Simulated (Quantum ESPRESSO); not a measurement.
# MgO in Quantum ESPRESSO: the effect of exact exchange

MgO:

```
Mg O
1.0
     0.00000    2.09700    2.09700
     2.09700    0.00000    2.09700
     2.09700    2.09700    0.00000
Mg O
1 1
Direct
  0.00000 0.00000 0.00000
  0.50000 0.50000 0.50000
```

The cell is a database's computed one.

Alike in all runs:

* Program: Quantum ESPRESSO 7.5
* Task: single point
* Functional: PBE0
* Potentials or basis: SG15 PBE 1.2
* Cutoff: 1197 eV
* Density cutoff: 4789 eV
* k mesh: 4 × 4 × 4
* Occupations: fixed
* Spin: no spin polarisation

```csv
exact exchange,gap on the mesh (eV)
0.05,5.37
0.1,5.85
0.15,?
0.25,7.34
0.35,8.35
0.5,9.89
```

Task: What does the run with exact exchange 0.15 give?

Result: gap on the mesh 6.34 eV.

Worked out: A straight line through the other rows of the gap on the mesh, of slope 10 eV per unit of exact exchange, gives 6.36 eV, against the run's 6.34.

Caveats: all runs use coarse meshes.

Run times: 6 timed runs behind this (PBE0 single point; inputs of 2 atoms) needed 45 to 89 s of wall time each (median 74 s), on 2 MPI ranks of Arm Neoverse V1. Launch command: `OMP_NUM_THREADS=1 mpirun -n 2 pw.x -nk 2 -in pw.in > pw.out`. The hosts were shared with other jobs.
